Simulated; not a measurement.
# Au₂S: pressure against volume per atom

All results are calculated. Density functional energy, stress (positive in compression), forces and moments (in spheres) of a cell at fixed atoms, energy at zero smearing over the elements' standard crystals or gases in the same functional; plane waves with PAW datasets, Gamma-centred k mesh.

Cell of the first row (space group Pn-3m, No. 224):
```
CELL_PARAMETERS angstrom
5.06560 0.00000 0.00000
0.00000 5.06560 0.00000
0.00000 0.00000 5.06560
ATOMIC_POSITIONS crystal
S 0.00000 0.00000 0.00000
S 0.50000 0.50000 0.50000
Au 0.25000 0.25000 0.25000
Au 0.25000 0.75000 0.75000
Au 0.75000 0.75000 0.25000
Au 0.75000 0.25000 0.75000
```

Settings of every row: functional PBE; dispersion none; spin none; wave cutoff 280 eV; k mesh 6x6x6; occupations gaussian; smearing width 0.05 eV.

Limits: cutoff under the advised one; no spin-orbit coupling, which can matter with elements this heavy.

```
row  volume per atom (Å³)  pressure (GPa)
  1                21.664           15.76
  2                22.034           13.45
  3                22.842               ?
  4                 23.42            6.39
  5                24.332            2.87
  6                25.268            0.02
  7                26.228           -2.28
```

Question: what pressure should row 3 give?

Worked fit of pressure. Take u = (V_r/V)^(2/3) − 1 with V_r = 23.876 Å³ an atom, which is twice the finite (Eulerian) strain; such expansions in the strain, on which the Birch-Murnaghan equation of state is built, carry the rest volume and the bulk modulus. The shown rows have u = 0.06696, 0.05498, 0.01294, -0.01253, -0.03707, -0.06071. Least squares give pressure = 4.534 + 137.65 × u + 433 × u² + 229 × u³ GPa; a parabola predicts inner rows, each left out in turn, worse (root mean square 0.018 against 0.0098 GPa). The rows lie off it by 0.00, 0.00, 0.00, -0.01, 0.01, 0.00. The pressure vanishes at u = -0.0372, or V = 25.27 Å³ an atom, and there the bulk modulus at fixed shape and fractions is B = −V dP/dV = (2/3)(1 + u) dP/du = 68.3 GPa. The withheld row has u = 0.02996, so the fit gives 4.534 + 137.65 × (0.02996) + 433 × (0.02996)² + 229 × (0.02996)³ = 9.05 GPa.

The calculation gave 9.05 GPa. The fit meets it to the printed digit.

Cost: 7 timed runs behind this (PBE single point; inputs of 6 atoms) took 1.8 to 2 s of wall time each (median 1.9 s), on 2 threads of Arm Neoverse V2. Launch command: `dft run input.yaml --threads 2 --pin off --max-ram 4096MiB --backend cpu --events-out ev --progress --plain --runs-dir out`. The hosts were shared, so the times are rough. The program was a development build.
